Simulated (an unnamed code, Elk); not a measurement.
SrTl: Kohn–Sham core eigenvalues

```
Sr Tl
1.0
     4.03200    0.00000    0.00000
     0.00000    4.03200    0.00000
     0.00000    0.00000    4.03200
Sr Tl
1 1
Direct
  0.00000 0.00000 0.00000
  0.50000 0.50000 0.50000
```

Atom numbers follow the list: Sr1, Tl2.

The cell is COD entry 1540774, as deposited and not checked against the literature; nothing was relaxed. It is an old determination, and later ones may differ.

Computed with Elk 11.2.3 with local patches, DFT, PBE, all-electron APW+lo, Dirac cores, scalar-relativistic bands.

Sampling and basis: a Γ-centred 7×7×7 k mesh, Fermi–Dirac smearing of 0.0816 eV, R·Kmax = 8 on the mean sphere radius, lmax = 10, no spin polarisation; local orbitals for empty d or f shells were added to the species files; the unnamed code's LAPW agrees with Elk's plain run of this crystal in finding no gap (where the two part, Elk's levels and gaps are left out).

Levels are Kohn–Sham eigenvalues in eV below the Fermi level. Cores are solved by the Dirac equation on point nuclei, without Breit or QED terms; the bands are scalar-relativistic. These are initial-state values: measured binding energies are usually larger (except deep s levels of the heaviest atoms), while splittings and shifts carry over better.

Tl2 (sphere radius 2.80 bohr, 79.69 e inside): 1s 85488.2, 2s 15205.1, 2p1/2 14592.8, 2p3/2 12526.7, 3s 3626.2, 3p1/2 3350.6, 3p3/2 2891.3, 3d3/2 2437.8, 3d5/2 2339.8, 4s 806.46, 4p1/2 687.84, 4p3/2 576.15, 4d3/2 382.88, 4d5/2 362.05, 4f5/2 112.57, 4f7/2 107.97, 5s 126.69

Problem. List the core levels of Sr1.

Solution. 1s 15925.9, 2s 2151.6, 2p1/2 1957.55, 2p3/2 1889.14, 3s 328.38, 3p1/2 257.91, 3p3/2 247.43, 3d3/2 123.79, 3d5/2 121.96.

Problem. What are the spin–orbit splittings of the core shells of Sr1?

Solution. 2p 68.4 eV, 3p 10.5 eV, 3d 1.8 eV.

Wall time with 2 atoms in the input: unnamed code, 41 s on one thread of Intel Xeon Platinum 8175M (Skylake/Cascade Lake). Time covers all that its run computed. The hosts were shared, so the times are rough. The unnamed code was a development build.
